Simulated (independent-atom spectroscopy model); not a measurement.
## Electron backscattering and penetration of Rb₂SnI₆

Material: Rb₂SnI₆, density 4.473 g/cm³ (from a cell in the Crystallography Open Database). Simulated by single-scattering Monte Carlo in a thick homogeneous target (6000 tracks per energy, so values carry statistical noise): Dirac partial-wave elastic cross sections of free atoms and continuous slowing down by the Joy-Luo formula, without straggling or secondary electrons. Tracks are followed down to 3 % of the beam energy or 100 eV, whichever is larger.

Beam tilt 0° from the normal.

```csv
beam (keV),backscatter coefficient,mean exit energy / beam energy,depth holding 99 % of tracks (nm),median deposition depth (nm),radius holding 90 % of exits (nm)
10,0.40,0.74,730,210,380
15,0.40,0.74,1400,400,720
20,0.41,0.74,2100,630,1200
```

Run: 1.5 s of CPU time on 1 thread of Intel(R) Xeon(R) Processor @ 2.60GHz (shared host), peak memory 0.87 GiB.
